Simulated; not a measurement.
# MoSe2 (R3m): one cell, many starting occupations (series 2), part 2 of 3

Task: map the metastable states of MoSe2 (R3m) by varying the start. Cell and atoms stay fixed.

DFT PBEsol without U, plane waves, PAW. Earlier steps stand in the parts before.

## 4. Random orbitals: single harmonics, first filling

File input.yaml:

```yaml
crystal:
  lattice:
    - [1.64600053, 0.95031885, 6.46399837]
    - [-1.64600053, 0.95031885, 6.46399837]
    - [0.0, -1.9006377, 6.46399837]
  atoms:
    - { symbol: Mo, position: [0.6667, 0.6667, 0.6667], spin: 2.0 }
    - { symbol: Se, position: [0.2503666667, 0.2503666667, 0.2503666667] }
    - { symbol: Se, position: [0.4167, 0.4167, 0.4167] }
basis:
  ecutwfc: 420
  ecutrho_ratio: 4
kpoints:
  mp_grid: { grid: [7, 7, 7] }
hamiltonian:
  xc: pbesol
  hubbard:
    sites:
      - { site: 0, l: d, u_eff: 0.0, starting_ns: [{ spin: up, occupation_matrix: s0up }, { spin: down, occupation_matrix: s0down }] }
    occupation_matrices:
      s0up:
        matrix:
          - [0.02, 0.0, 0.0, 0.0, 0.0]
          - [0.0, 0.97, 0.0, 0.0, 0.0]
          - [0.0, 0.0, 0.02, 0.0, 0.0]
          - [0.0, 0.0, 0.0, 0.02, 0.0]
          - [0.0, 0.0, 0.0, 0.0, 0.97]
      s0down:
        matrix:
          - [0.02, 0.0, 0.0, 0.0, 0.0]
          - [0.0, 0.02, 0.0, 0.0, 0.0]
          - [0.0, 0.0, 0.02, 0.0, 0.0]
          - [0.0, 0.0, 0.0, 0.02, 0.0]
          - [0.0, 0.0, 0.0, 0.0, 0.02]
    ns_hold: { iters: 5 }
scf:
  occupations: { method: gaussian, width: 0.05 }
  lower_state_search: "off"
  max_iter: 150
output:
  forces: true
  stress: true
  eigenvalues: true
  populations: true
  hubbard: { sites: [{ site: 0, l: d }] }
magnetization:
  spin_polarized: true
```

The typed matrices put 0.97 on the chosen orbitals and 0.02 on the others, and are held for 5 cycles.

Run with:

```bash
$ dft run input.yaml --threads 2 --pin off --max-ram 3072MiB --backend cpu --events-out ev --progress --plain --runs-dir out
```

Log:

```text
Warning: crystal.symmetry: narrowed to the stabiliser of the occupation matrices — unitary ops 6 → 2; lowered by the specified shell (site 0, l: d); largest admitted image defect 4.4e-16, smallest excluded 7.1e-1 — at a splitting's scale: the group the occupation matrices' own texture admits
Warning: RAYON_NUM_THREADS=2 ignored (pool sized by the plan → 2); use --threads N
basis.fft_grid_basis auto: the FFT boxes are laid along the combinations [[1, 0, -1], [0, 1, -1], [0, 0, 1]] of the cell's own vectors, 3.292, 3.292 and 6.738 Å long. The dense box has 24×24×48 points. Along the cell's own vectors, as sized, it would have 48×48×48, 4.00 times as many. Of the 6 symmetry operations that the crystal satisfies within crystal.symmetry.tolerance (time reversal apart; of a slab, those that keep its plane) the dense box along the cell's own vectors carries 6, and the one as laid loses 4 of those. basis.fft_grid_basis: typed keeps the cell's own vectors: state it where this run's energies or levels are differenced outside the engine with another run's, or held beside a run that keeps those vectors.
Mo: projections on atomic orbitals take those of the free atom [Ar 3d10] 4s2 4p6 4d5 5s1, of charge +0.00 (hamiltonian.pseudopotentials.projection_atoms); the dataset's partial waves leave at most 6.0e-6 of an orbital's norm unspanned inside its sphere
Se: projections on atomic orbitals take those of the free atom [Ar] 3d10 4s2 4p4, of charge +0.00 (hamiltonian.pseudopotentials.projection_atoms); the dataset's partial waves leave at most 2.3e-6 of an orbital's norm unspanned inside its sphere
Engine: dft, x86_64-unknown-linux-gnu
Pseudopotentials: kind: paw
Pseudopotential: Mo, paw, valence charge 14, recommended cutoff 420 eV (normal), Mo.paw
Pseudopotential: Se, paw, valence charge 16, recommended cutoff 420 eV (normal), Se.paw
Functional definition: PBEsol
  exchange = pbesol_x
  correlation = pbesol_c
Crystal: 3 atoms, lattice volume = 60.667 Å³
Basis set: ecut = 420 eV, 1209 PW (Γ), FFT grids on a1−a3, a2−a3, a3, exchange–correlation on 48×48×96 points (8 copies of the dense FFT grid, shifted against one another)
Bands: 29, of which v1, the nominal top of the filled ones, is band 23 counted from 1 (22 counted from 0)
Symmetry: 2 space group operations
k-points: 100 of 343 (time reversal used)
Non-local potential: Mo, projectors of the file, l = 0: 3, l = 1: 2, l = 2: 2, l = 3: 1
Non-local potential: Se, projectors of the file, l = 0: 2, l = 1: 2, l = 2: 3, l = 3: 1
PAW form: soft (Blöchl's): semilocal exchange-correlation on the pseudo side does not see the compensation charge
PAW frozen core: Mo, regenerated for the run's functional, and the local potential with it (the file was generated under x = pbe(κ = 0.804, μ = 0.2195149727645171), c = pbe(β = 0.06672455060314922))
PAW frozen core: Se, regenerated for the run's functional, and the local potential with it (the file was generated under x = pbe(κ = 0.804, μ = 0.2195149727645171), c = pbe(β = 0.06672455060314922))
PAW one-centre angular grid: Mo, 590 points (default); XC on 64 Gauss nodes
PAW one-centre angular grid: Se, 590 points (default); XC on 64 Gauss nodes
Initial density: superposition of atomic densities (chi_scale 0.1, normalization cell)
Starting moments: Σ|m| = 2 μB on 1 of 3 sites
Initial wavefunctions: pseudopotential atomic-orbital guess
Functional: x = pbesol(κ = 0.804, μ = 0.12345679012345678), c = pbesol(β = 0.046)
SCF iter   1: F=—  HF=-15732.289830 eV  |F-HF|=—  |Δ(HF+E_count)|=         —  Δρ=8.88e-2 (↑8.88e-2 ↓5.98e-2)  dr2=2.57e1  dr2_m=5.93e-1  M=2.000 μB ∫|m|=2.007 μB  β_m=0.30  ethr=3.10e-3  ⟨swp⟩=6.0  Hψ=23400  notcnv=0
preconditioner: auto → Resta (q_TF=auto, 2.605 Å⁻¹)  ε∞=3.4  [insulator: Δε(μ)=1.575 eV  Ē_g=13.140 eV  σ=0.050 eV  W_gap=1.00  n_scr=22 (ndim 8)  ℏωp=20.2 eV  f_vac=0.029  D(μ)=0.00/eV (n_scr^D=0)  ε∞_Penn≈3.4]
spin=Collinear: Resta preconditioning applied to the charge; magnetization (m = ρ↑ − ρ↓) channel mixes plain (no charge-response kernel on spin).
SCF iter   2: F=—  HF=-15726.883934 eV  |F-HF|=—  |Δ(HF+E_count)|=    5.41e0  Δρ=5.72e-2 (↑5.72e-2 ↓4.12e-2)  dr2=8.61e0  dr2_m=2.78e-1  M=2.000 μB ∫|m|=2.008 μB  β_m=0.30  ethr=3.10e-3  ⟨swp⟩=3.7  Hψ=11940  notcnv=0  defer=284
SCF iter   3: F=—  HF=-15724.770219 eV  |F-HF|=—  |Δ(HF+E_count)|=    2.11e0  Δρ=2.50e-2 (↑2.20e-2 ↓2.50e-2)  dr2=2.19e0  dr2_m=8.79e-2  M=1.957 μB ∫|m|=2.114 μB  β_m=1.00  ethr=3.10e-3  ⟨swp⟩=4.5  Hψ=18171  notcnv=0  defer=261
SCF iter   4: F=—  HF=-15725.779236 eV  |F-HF|=—  |Δ(HF+E_count)|=    1.01e0  Δρ=3.60e-2 (↑3.60e-2 ↓2.43e-2)  dr2=5.45e0  dr2_m=3.01e-2  M=2.000 μB ∫|m|=2.024 μB  β_m=0.30  ethr=3.10e-3  ⟨swp⟩=4.2  Hψ=16643  notcnv=0  defer=243
SCF iter   5: F=—  HF=-15724.491072 eV  |F-HF|=—  |Δ(HF+E_count)|=    1.29e0  Δρ=3.98e-3 (↑3.98e-3 ↓3.58e-3)  dr2=1.74e-2  dr2_m=2.10e-3  M=2.000 μB ∫|m|=2.120 μB  β_m=1.00  ethr=3.10e-3  ⟨swp⟩=3.9  Hψ=12273  notcnv=0  defer=255
SCF iter   6: F=—  HF=-15724.494283 eV  |F-HF|=—  |Δ(HF+E_count)|=   3.21e-3  Δρ=2.98e-3 (↑2.98e-3 ↓1.98e-3)  dr2=3.01e-2  dr2_m=3.64e-4  M=2.000 μB ∫|m|=2.103 μB  β_m=0.30  ethr=3.78e-5  ⟨swp⟩=2.6  Hψ=10187  notcnv=0  defer=252
Mixer restart at iter 6: flushing history
SCF iter   7: F=—  HF=-15758.043278 eV  |F-HF|=—  |Δ(HF+E_count)|=         —  Δρ=1.46e-1 (↑9.90e-2 ↓1.46e-1)  dr2=9.10e1  dr2_m=8.90e-1  M=0.259 μB ∫|m|=0.708 μB  β_m=0.30  ethr=3.78e-5  ⟨swp⟩=5.4  Hψ=19335  notcnv=0  defer=219
SCF iter   8: F=—  HF=-15748.196697 eV  |F-HF|=—  |Δ(HF+E_count)|=    9.85e0  Δρ=6.04e-2 (↑6.04e-2 ↓2.39e-2)  dr2=2.35e0  dr2_m=6.13e-1  M=0.000 μB ∫|m|=0.506 μB  β_m=0.30  ethr=3.78e-5  ⟨swp⟩=4.6  Hψ=19804  notcnv=0  defer=307
SCF iter   9: F=—  HF=-15747.959451 eV  |F-HF|=—  |Δ(HF+E_count)|=   2.37e-1  Δρ=3.71e-2 (↑3.71e-2 ↓2.18e-2)  dr2=4.77e-1  dr2_m=3.19e-1  M=0.000 μB ∫|m|=0.437 μB  β_m=0.30  ethr=3.78e-5  ⟨swp⟩=3.1  Hψ=13923  notcnv=0  defer=358
[... 3 lines left out ...]
spin-set hold released at iteration 11 (site moments contracting): the magnetisation degrees of freedom join the quasi-Newton model from the next iteration; the mixer history was flushed
SCF iter  12: F=—  HF=-15747.955447 eV  |F-HF|=—  |Δ(HF+E_count)|=   3.06e-2  Δρ=1.01e-2 (↑1.01e-2 ↓1.00e-2)  dr2=2.26e-3  dr2_m=5.54e-2  M=0.000 μB ∫|m|=0.225 μB  β_m=0.65  ethr=8.83e-6  ⟨swp⟩=2.0  Hψ=8700  notcnv=0  defer=362
SCF iter  13: F=—  HF=-15747.999779 eV  |F-HF|=—  |Δ(HF+E_count)|=   4.43e-2  Δρ=8.66e-4 (↑8.29e-4 ↓8.66e-4)  dr2=3.34e-5  dr2_m=3.89e-4  M=0.000 μB ∫|m|=0.030 μB  β_m=0.82  ethr=4.90e-6  ⟨swp⟩=3.0  Hψ=11868  notcnv=0  defer=362
SCF iter  14: F=—  HF=-15748.000319 eV  |F-HF|=—  |Δ(HF+E_count)|=   5.41e-4  Δρ=2.13e-4 (↑2.13e-4 ↓1.74e-4)  dr2=6.60e-6  dr2_m=2.00e-5  M=0.000 μB ∫|m|=0.007 μB  β_m=0.89  ethr=7.25e-8  ⟨swp⟩=2.7  Hψ=11465  notcnv=0  defer=360
SCF iter  15: F=—  HF=-15748.000352 eV  |F-HF|=—  |Δ(HF+E_count)|=   3.25e-5  Δρ=1.03e-4 (↑5.11e-5 ↓1.03e-4)  dr2=3.48e-5  dr2_m=7.01e-7  M=0.000 μB ∫|m|=0.001 μB  β_m=0.71  ethr=1.43e-8  ⟨swp⟩=2.5  Hψ=10599  notcnv=0  defer=360
SCF iter  16: F=—  HF=-15748.000345 eV  |F-HF|=—  |Δ(HF+E_count)|=   7.24e-6  Δρ=4.62e-5 (↑4.62e-5 ↓2.60e-5)  dr2=5.80e-6  dr2_m=2.76e-7  M=0.000 μB ∫|m|=0.001 μB  β_m=0.63  ethr=1.43e-8  ⟨swp⟩=2.0  Hψ=9845  notcnv=0  defer=360
iter 17 did not close the SCF: its close was put off for a magnetic moment that had not settled (scf_convergence_deferred on its scf_iter line)
SCF iter  17: F=-15748.000344 eV  HF=-15748.000344 eV  |F-HF|=1.29e-7  |Δ(HF+E_count)|=   4.21e-7  Δρ=1.54e-5 (↑1.54e-5 ↓1.21e-5)  dr2=8.33e-8  dr2_m=9.37e-8  M=0.000 μB ∫|m|=0.000 μB  β_m=0.80  ethr=2.17e-10  ⟨swp⟩=11.0  Hψ=27704  notcnv=0
iter 18 did not close the SCF: its close was put off for a magnetic moment that had not settled (scf_convergence_deferred on its scf_iter line)
SCF iter  18: F=-15748.000344 eV  HF=-15748.000344 eV  |F-HF|=7.79e-9  |Δ(HF+E_count)|=   1.98e-7  Δρ=2.37e-6 (↑2.37e-6 ↓2.19e-6)  dr2=4.93e-9  dr2_m=2.17e-9  M=0.000 μB ∫|m|=0.000 μB  β_m=0.89  ethr=1.81e-10  ⟨swp⟩=3.6  Hψ=21810  notcnv=0
SCF iter  19: F=-15748.000344 eV  HF=-15748.000344 eV  |F-HF|=1.37e-9  |Δ(HF+E_count)|=   1.04e-8  Δρ=6.05e-7 (↑6.03e-7 ↓6.05e-7)  dr2=2.01e-9  dr2_m=2.72e-11  M=0.000 μB ∫|m|=0.000 μB  ethr=1.07e-11  ⟨swp⟩=2.3  Hψ=19923  notcnv=0
WARN: the starting moments were not kept: the SCF closed with an absolute magnetisation of 5.0e-6 μB, where they sum to 2 μB in size (1 site). That is at most 0.1 of that sum. Measured as dr2_m measures the in/out step, that magnetisation stands 3.4e-12 eV from none, at or under the dr2_threshold of 1.0e-7 eV: it is no larger than a step whose dr2_m would equal this threshold. The system may hold no moment; this SCF shows only that its start led to no more than that. To try another start: raise the starting moments (crystal.atoms[].spin, magnetization.per_species, magnetization.initial_magnetization, or on a non-collinear deck that types none of these the spinor_matrix: blocks that start its atoms; where the total moment is fixed, keep their sum and leave initial_magnetization as it is; typed ones take the place of any that the run laid by itself, positive ones on a crystal's lanthanoids without a Hubbard term where scf.initial_density.shell_occupations: [] is typed) or, if the notice of its spin-set hold's release reads "site moments contracting" or "site moments show no strong build", lengthen the hold (scf.mixing.spin_hold: { on: { confirm: 4 } }). Each may lead to a state that holds a moment. A second SCF, from the converged charge density, with the starting moments and any scf.initial_density.shell_occupations laid on it anew, would have followed, and was not run: the deck does not ask for one (magnetization.retry_lost_moments is false, the default). To let it run, set magnetization.retry_lost_moments: true and run the deck again, where that key's refused combinations let it; where memory then withholds it, that run's warning says so.
WARN: hamiltonian.hubbard: on 2 of 2 specified blocks the occupation matrix of this SCF's result fails the test of the specified filling. At site 0 ↑ (sites count from 0 in the list of atoms of the cell that this SCF solves) the least filled combination of the orbitals specified full has occupation 0.498, and the fullest combination of the orbitals specified empty has occupation 0.580; the filling counts as kept where the first is at least 0.75 and exceeds the second by more than 0.25. The same holds at site 0 ↓. The state of this SCF's result may not hold the specified filling, though these bounds can also misjudge a state that does. This warning does not say which state is lower in energy, or whether the specified filling is a self-consistent state at all; see hamiltonian.hubbard.sites[].starting_ns, Limitations, and scf.initial_density.shell_occupations in the input reference
SCF 1 converged in 19 iterations: F = -15748.000344 eV  dr2 = 2.01e-9
SCF converged after 19 iterations
Magnetization: 0.0000 μB (23.0000 up, 23.0000 down)
Absolute magnetization: 0.0000 μB (∫|ρ↑−ρ↓|, with the PAW one-centre terms)
Spin contamination: 0.0000 ħ² per cell (⟨S²⟩ above its minimum at these occupations)
Per-site moments (μB) at R_I (Å): [(-6.916298448386022e-7, 1.0273675420597952), (5.409662968268566e-7, 1.0273675420597952), (5.27079199997921e-7, 1.0290927071133356)]
Free energy (F): -15748.000344 eV
Harris-Foulkes:  -15748.000344 eV  (|F-HF|=1.37e-9)
Internal energy: -15748.000344 eV  (E = F + TS)
E sigma→0 (E₀):  -15748.000344 eV
Fermi energy:    12.895548 eV
--- Per-component energies (eV) ---
  E_band       = -823.838508
  E_kinetic    = 681.925888
  E_local      = -6103.985072  (includes V_loc(G=0)·N_el)
  E_nonlocal   = -1039.754458
  E_hartree    = 2887.551406
  E_xc         = -390.928632
  E_vxc        = -427.107059  (∫ρ·V_xc dr)
  E_paw        = -6879.854407  (= ΣΔE_a)
  E_vpaw       = 289.980878  (= ΣTr[D̂ρ^β])
  E_aug_tail   = -0.001152  (compensation charges beyond the density's cutoff)
  E_ewald      = -4905.180116
  E_core_change = 2.226200  (= ΣΔE_core)
  E_smearing   = -0.000000  (= −TS)
  E_closure    = 0.000000  (closes the sum)
  Σ components = -15748.000344   (vs F -15748.000344, Δ=0.00e0)
--- Specified on-site occupations, and those of the state reported ---
  electrons in the specified blocks: 2.1000 specified, 5.3193 found
  site 0 (l=d) ↑: largest change of an orbital's occupation 0.5603; electrons 2.0000 specified, 2.6596 found; spectral distance 1.0319
  site 0 (l=d) ↓: largest change of an orbital's occupation 0.5603; electrons 0.1000 specified, 2.6596 found; spectral distance 1.1468
--- Forces (eV/Å), atoms counted from 1 ---
  atom   1  Mo     0.00000000    -0.00000016     0.10773080
  atom   2  Se     0.00000000     0.00000010    -0.81229497
  atom   3  Se     0.00000000     0.00000008     0.70455451
  max |Σ_I F_I| component: 9.66e-6 eV/Å
--- Stress (GPa, compression-positive) ---
        1.092826       0.000000       0.000000
        0.000000       1.092827      -0.000001
        0.000000      -0.000001       6.467178
  P = ⅓ Tr σ = 2.8843 GPa (28.843 kbar)
--- Band table (eV; the first three rows and the last of 200) ---
  k-point 0 ↑: bands = ["-48.8242", "-35.5508", "-35.5508", "-35.5487", "-35.5487", "-35.5112", "-35.5112", "-35.5080", "-35.5080", "-35.4951", "-35.4904", "-23.0295", "-22.8464", "-22.8464", "-2.7004", "-1.2196", "5.7087", "9.4522", "9.4522", "10.5129", "10.5129", "11.2751", "11.4962", "14.7470", "14.7470", "15.2282", "15.2282", "17.4277", "20.1578"]
  k-point 1 ↑: bands = ["-48.8196", "-35.5507", "-35.5500", "-35.5487", "-35.5479", "-35.5114", "-35.5113", "-35.5083", "-35.5081", "-35.4947", "-35.4900", "-23.0174", "-22.8998", "-22.8583", "-2.4131", "-1.1001", "6.0517", "8.8102", "9.6085", "9.7420", "10.0864", "11.2375", "11.6607", "14.1359", "14.4927", "14.8264", "15.1471", "18.7075", "20.6108"]
  k-point 2 ↑: bands = ["-48.8092", "-35.5507", "-35.5485", "-35.5481", "-35.5460", "-35.5118", "-35.5116", "-35.5089", "-35.5083", "-35.4938", "-35.4890", "-23.0182", "-22.9902", "-22.8851", "-1.6756", "-0.7973", "6.5962", "7.7576", "8.2743", "9.3548", "10.4525", "10.8012", "10.9064", "13.5733", "14.1674", "15.2223", "15.6884", "19.1971", "19.7823"]
  k-point 99 ↓: bands = ["-48.8196", "-35.5507", "-35.5500", "-35.5487", "-35.5479", "-35.5114", "-35.5114", "-35.5083", "-35.5080", "-35.4946", "-35.4901", "-23.0175", "-22.8998", "-22.8583", "-2.1964", "-1.4287", "7.0190", "8.6378", "8.7881", "9.7202", "10.1188", "10.5922", "11.8944", "14.2719", "14.6379", "14.6771", "15.2833", "19.0907", "21.2541"]
Occupation matrices written to <dir>
--- Löwdin populations: 3 sites ---
  site symbol       q [e]    m [muB]
     0     Mo     13.7972    -0.0000
     1     Se     16.0162     0.0000
     2     Se     16.0138     0.0000
  spilling = 0.003756 (of n_electrons = 46.000000)
--- Occupation matrices: 1 shell (run DFT+U table (all-electron-ortho-atomic); ε = 2.00e-2, provisional) ---
  Mo0 d_4D: site group C3v (3m)
  Mo0 d_4D up     Tr n = 2.6596  λ = 0.498 0.498 0.541 0.541 0.580  [2× xz 0.50 E(1.00) | 2× x2-y2 0.50 E(1.00) | z2 1.00 A1(1.00)]
  Mo0 d_4D dn     Tr n = 2.6596  λ = 0.498 0.498 0.541 0.541 0.580  [2× xz 0.50 E(1.00) | 2× x2-y2 0.50 E(1.00) | z2 1.00 A1(1.00)]
  specified occupation → Mo0 d_4D up: matrix, ‖Δ‖_F = 1.1049, Tr Δ = -0.6596, displaced = 1.2302, d_λ = 1.0319; orbital distance = 1.5811
  specified occupation → Mo0 d_4D dn: matrix, ‖Δ‖_F = 1.1468, Tr Δ = -2.5596, displaced = 1.2798, d_λ = 1.1468; orbital distance = 0.0000
  Tr n, λ and their labels are of the run-group-symmetrised matrices; stabiliser: 12 of 12 elements of G0×{1,Θ} (closed), max defect 2.8e-6 at τ = 4.2e-3
```

Run time: 19 s. Hardware: 2 threads of Intel Xeon 6975P-C (Granite Rapids), shared host; peak memory 0.69 GiB.

Result: a gap on the mesh of 1.04 eV, pressure 2.9 GPa, no moment over 0.05 μB in any sphere, largest force component 0.81 eV/Å, 2 symmetry operations imposed. The program reports that the typed filling wasn't kept.

How the shells are filled (orbitals counted by the eigenvalues of the occupation matrices):

| shell | channel | electrons | over 0.8 | 0.2 to 0.8 | under 0.2 |
| --- | --- | --- | --- | --- | --- |
| Mo 4d (atom 1) | up | 2.66 | 0 | 5 | 0 |
| Mo 4d (atom 1) | down | 2.66 | 0 | 5 | 0 |

## 5. Random orbitals: fully mixed, one electron more

Edit input.yaml of step 4 so:

```diff
@@ -6,3 +6,3 @@
   atoms:
-    - { symbol: Mo, position: [0.6667, 0.6667, 0.6667], spin: 2.0 }
+    - { symbol: Mo, position: [0.6667, 0.6667, 0.6667], spin: 3.0 }
     - { symbol: Se, position: [0.2503666667, 0.2503666667, 0.2503666667] }
@@ -22,7 +22,7 @@
         matrix:
-          - [0.02, 0.0, 0.0, 0.0, 0.0]
-          - [0.0, 0.97, 0.0, 0.0, 0.0]
-          - [0.0, 0.0, 0.02, 0.0, 0.0]
-          - [0.0, 0.0, 0.0, 0.02, 0.0]
-          - [0.0, 0.0, 0.0, 0.0, 0.97]
+          - [0.96576, -0.0113, -0.0028, -0.05984, 0.01701]
+          - [-0.0113, 0.93227, 0.01716, -0.1373, 0.12308]
+          - [-0.0028, 0.01716, 0.88808, -0.11227, -0.24126]
+          - [-0.05984, -0.1373, -0.11227, 0.05858, 0.0111]
+          - [0.01701, 0.12308, -0.24126, 0.0111, 0.10531]
       s0down:
@@ -34,3 +34,3 @@
           - [0.0, 0.0, 0.0, 0.0, 0.02]
-    ns_hold: { iters: 5 }
+    ns_hold: until_converged
 scf:
```

The typed matrices are held until the SCF converges, then released.

Run with:

```bash
$ dft run input.yaml --threads 2 --pin off --max-ram 3072MiB --backend cpu --events-out ev --progress --plain --runs-dir out
```

Log (excerpt; [...] marks lines left out):

```text
Warning: crystal.symmetry: narrowed to the stabiliser of the occupation matrices — unitary ops 6 → 1; lowered by the specified shell (site 0, l: d); largest admitted image defect 4.4e-16, smallest excluded 1.1e-1 — at a splitting's scale: the group the occupation matrices' own texture admits
Warning: RAYON_NUM_THREADS=2 ignored (pool sized by the plan → 2); use --threads N
[...]
Mo: projections on atomic orbitals take those of the free atom [Ar 3d10] 4s2 4p6 4d5 5s1, of charge +0.00 (hamiltonian.pseudopotentials.projection_atoms); the dataset's partial waves leave at most 6.0e-6 of an orbital's norm unspanned inside its sphere
Se: projections on atomic orbitals take those of the free atom [Ar] 3d10 4s2 4p4, of charge +0.00 (hamiltonian.pseudopotentials.projection_atoms); the dataset's partial waves leave at most 2.3e-6 of an orbital's norm unspanned inside its sphere
[...]
WARN: the starting moments were not kept: the SCF closed with an absolute magnetisation of 4.3e-6 μB, where they sum to 3 μB in size (1 site). That is at most 0.1 of that sum. Measured as dr2_m measures the in/out step, that magnetisation stands 3.5e-12 eV from none, at or under the [...]
WARN: hamiltonian.hubbard: on 2 of 2 specified blocks the occupation matrix of this SCF's result fails the test of the specified filling. At site 0 ↑ (sites count from 0 in the list of atoms of the cell that this SCF solves) the least filled combination of the orbitals specified full has [...]
--- Löwdin populations: 3 sites ---
  site symbol       q [e]    m [muB]
     0     Mo     13.7972     0.0000
     1     Se     16.0162    -0.0000
     2     Se     16.0138    -0.0000
  spilling = 0.003756 (of n_electrons = 46.000000)
--- Occupation matrices: 1 shell (run DFT+U table (all-electron-ortho-atomic); ε = 2.00e-2, provisional) ---
  Mo0 d_4D: site group C3v (3m)
  Mo0 d_4D up     Tr n = 2.6596  λ = 0.498 0.498 0.541 0.541 0.580  [2× xz 0.50 E(1.00) | 2× x2-y2 0.50 E(1.00) | z2 1.00 A1(1.00)]
  Mo0 d_4D dn     Tr n = 2.6596  λ = 0.498 0.498 0.541 0.541 0.580  [2× xz 0.50 E(1.00) | 2× xy 0.50 E(1.00) | z2 1.00 A1(1.00)]
  specified occupation → Mo0 d_4D up: matrix, ‖Δ‖_F = 1.0633, Tr Δ = +0.2904, displaced = 1.1829, d_λ = 0.9883; orbital distance = 1.9360
  specified occupation → Mo0 d_4D dn: matrix, ‖Δ‖_F = 1.1468, Tr Δ = -2.5596, displaced = 1.2798, d_λ = 1.1468; orbital distance = 0.0000
  Tr n, λ and their labels are of the run-group-symmetrised matrices; stabiliser: 12 of 12 elements of G0×{1,Θ} (closed), max defect 2.5e-6 at τ = 4.2e-3
```

Wall time 60 s (2 threads of Intel Xeon 6975P-C (Granite Rapids), shared host); peak memory 0.92 GiB.

It ends with a gap on the mesh of 1.04 eV, pressure 2.9 GPa, no moment over 0.05 μB in any sphere, largest force component 0.81 eV/Å, 1 symmetry operation imposed. The program reports that the typed filling wasn't kept.

The shells' filling, with natural orbitals sorted by occupation:

| shell | channel | electrons | over 0.8 | 0.2 to 0.8 | under 0.2 |
| --- | --- | --- | --- | --- | --- |
| Mo 4d (atom 1) | up | 2.66 | 0 | 5 | 0 |
| Mo 4d (atom 1) | down | 2.66 | 0 | 5 | 0 |

(Continued in part 3 of 3.)
